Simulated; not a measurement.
Crystal: Ta2CN.

```
CELL_PARAMETERS angstrom
3.14677 0.00000 0.00000
0.00000 3.14677 0.00000
0.00000 0.00000 4.45770
ATOMIC_POSITIONS crystal
Ta 0.50000 0.50000 0.50000
Ta 0.00000 0.00000 0.00000
N 0.50000 0.50000 0.00000
C 0.00000 0.00000 0.50000
```

The cell comes from a database or a generator and needn't be the stable form of this composition.

* Program: an electronic-structure code
* Task: relaxation of cell and atoms
* Functional: PBE0
* Potentials or basis: built-in PAW
* Cutoff: 420 eV (not typed: the program's choice for these potentials)
* k mesh: 6 × 6 × 4
* Occupations: fermi-dirac, width 0.05 eV
* Spin: no spin polarisation

At the start: volume 11.04 Å³/atom.

Where does the relaxation end?

It ends after 8 steps and the volume is 10.75 Å³/atom (-2.6 %); space group P4/mmm (No. 123, to 0.05 Å).

Step by step:
| step | energy change (eV) | largest force (eV/Å) | volume (Å³) |
| --- | --- | --- | --- |
| 1 | 0.0000 | 0.0000 | 44.14 |
| 2 | -0.0247 | 0.0000 | 42.30 |
| 3 | -0.0374 | 0.0000 | 43.04 |
| 4 | -0.0375 | 0.0000 | 43.01 |
| 5 | -0.0375 | 0.0000 | 43.01 |
| 6 | -0.0354 | 0.0000 | 43.01 |
| 7 | -0.0354 | 0.0000 | 43.01 |
| 8 | -0.0354 | 0.0000 | 43.01 |

Final structure:
```
CELL_PARAMETERS angstrom
3.12643 0.00000 0.00000
0.00000 3.12643 0.00000
0.00000 0.00000 4.39970
ATOMIC_POSITIONS crystal
Ta 0.50000 0.50000 0.50000
Ta 0.00000 0.00000 0.00000
N 0.50000 0.50000 0.00000
C 0.00000 0.00000 0.50000
```

Caveat: the plane-wave basis is chosen anew once the cell has moved, so the energies of steps on either side of that aren't comparable; the pressure holds a Pulay correction of +0.3 GPa for the finite cutoff; the PAW data sets come from PBE, with cores solved anew for the run's functional, which leaves a small shift of forces and pressure.

The PBE0 cell relaxation behind this (4 atoms in its input) took 2.9 min (wall time) on one NVIDIA H100 GPU, with 2 threads of AMD EPYC 7R13 (Zen 3). The host was shared, so the time is rough. The program was a development build.
